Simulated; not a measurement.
## An elastic constant from a strain scan in Si

Theory: DFT LDA, scalar-relativistic, plane waves, PAW. Cutoff 420 eV, Γ-centred 14×14×14 k-points, Gaussian smearing of 0.15 eV. No spin polarisation. Energies are free energies at this smearing, counted from the undisturbed cell; pressure is positive in compression.

Zero of the scan (relaxed at this level; this form isn't the usual structure):

```
Si
1.0
     0.00000    2.64735    4.58859
     2.43201    0.00000    4.58859
     2.43201    2.64735    0.00000
Si
4
Direct
  0.72972 0.27028 0.72972
  0.27028 0.72972 0.27028
  0.77443 0.77443 0.22557
  0.22557 0.22557 0.77443
```

The cell is strained by ε times the Voigt pattern (0, 0, 0, 0, 1, 0) (xx, yy, zz, yz, xz, xy; engineering shear) with fractional coordinates fixed. The cell holds 4 atoms in V0 = 59.09 Å³. The stress column is τ = (1/V0) dE/dε, got from the stress tensor σ (compression positive) at each point as −det(1 + εP) σ : P(1 + εP)⁻¹, with P the pattern as a tensor.

| ε | ΔE (meV/atom) | τ (GPa) |
| --- | --- | --- |
| -0.0875 | 26.912 | -6.531 |
| -0.0750 | 19.819 | -5.754 |
| -0.0500 | 8.722 | -3.820 |
| -0.0250 | 2.175 | -1.886 |
| 0.0000 | 0.000 | 0.000 |
| 0.0250 | 2.175 | 1.886 |
| 0.0500 | 8.722 | 3.820 |
| 0.0750 | 19.819 | 5.754 |
| 0.0875 | 26.912 | 6.531 |
| 0.1000 | ? | ? |

Q: Which combination of elastic constants does this scan measure, and how large is it?

A: For small ε, τ = τ0 + Kε with K = pᵀCp, which for this pattern is C55 in the Cartesian frame shown. The parabola through τ at ε = -0.0250, 0 and 0.0250 has slope K = 75 GPa at zero. The energies per cell, E = NΔE, of the same two points give K = 2[E(ε₊)/ε₊ − E(ε₋)/ε₋]/[(ε₊ − ε₋)V0] = 75 GPa, in agreement. These are clamped-ion values.

Q: Predict the withheld row at ε = 0.1000 from the harmonic law, and compare.

A: ΔE = V0(τ0 ε + Kε²/2)/N = 34.771 meV/atom and τ = 7.54 GPa. The calculation gives 34.836 meV/atom and 7.21 GPa, a miss of 0.2 % of the harmonic energy, so the harmonic law still holds here.

Forces appear on the atoms along this scan, and letting them relax would lower the energy and soften the response. In a metal these slopes depend on the k mesh and the smearing.

Cost: 6 runs of about 4.4 core-minutes in all, on Intel Xeon Platinum 8259CL (Skylake/Cascade Lake) (shared hosts).